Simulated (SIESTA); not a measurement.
Runs of SIESTA 5.4.2 on Ta2CuN4. The cell holds a slab with vacuum, 7 atoms: a = 3.136 Å, b = 3.136 Å, c = 22.475 Å, α = 90.00°, β = 90.00°, γ = 120.00°. 

| level | potentials or basis | gap on the mesh (eV) | largest force (eV/Å) |
| --- | --- | --- | --- |
| PBEsol | PseudoDojo 0.4 standard (PBEsol files), DZP (energy shift 0.003 Ry; two zetas on semicore shells) | none | (a) |
| PW91 | PseudoDojo 0.4 standard (PBE files), DZP (energy shift 0.003 Ry; two zetas on semicore shells) | none | 7.56 |
| RPBE | PseudoDojo 0.4 standard (PBE files), DZP (energy shift 0.003 Ry; two zetas on semicore shells) | none | 7.55 |
| WC | PseudoDojo 0.4 standard (PBEsol files), DZP (energy shift 0.003 Ry; two zetas on semicore shells) | none | 7.41 |
| revPBE | PseudoDojo 0.4 standard (PBE files), DZP (energy shift 0.003 Ry; two zetas on semicore shells) | none | 7.55 |
| LDA | PseudoDojo 0.4 standard (LDA files), DZP (energy shift 0.003 Ry; two zetas on semicore shells) | none | 7.21 |
| PBE | PseudoDojo 0.4 standard (PBE files), DZP (energy shift 0.003 Ry; two zetas on semicore shells) | none | 7.54 |
| BLYP | PseudoDojo 0.4 standard (PBE files), DZP (energy shift 0.003 Ry; two zetas on semicore shells) | none | (b) |
| AM05 | PseudoDojo 0.4 standard (PBEsol files), DZP (energy shift 0.003 Ry; two zetas on semicore shells) | none | 7.32 |

Alike in all rows: task single point; no spin polarisation; cell as given; k mesh 7 × 7 × 1; smearing fermi-dirac 0.05 eV; grid cutoff 800 Ry; energy shift 0.003 Ry.

Q: Fill in the values left out.

A: (a) 7.37; (b) 7.84.

Caveats: the basis of atomic orbitals isn't converged, which shifts pressures, moduli and gaps; the run has no spin polarisation; the potentials were made for another functional, which shifts forces and pressure (some runs).

A k mesh can miss the band edges, and the runs leave out spin-orbit coupling on Ta.

A gap of «none» marks a metal or a gap under the smearing width.

Time and hardware: 9 timed runs behind this (inputs of 7 atoms) took 2.1 to 2.7 min of wall time each (median 2.4 min), on one thread of Arm Neoverse V1. Of these: BLYP single point, 2.1 min; PBE single point, 2.3 min; WC single point, 2.4 min; AM05 single point, 2.5 min; revPBE single point, 2.6 min; RPBE single point, 2.7 min. Each time covers all that its run computed. The hosts were shared with other jobs.
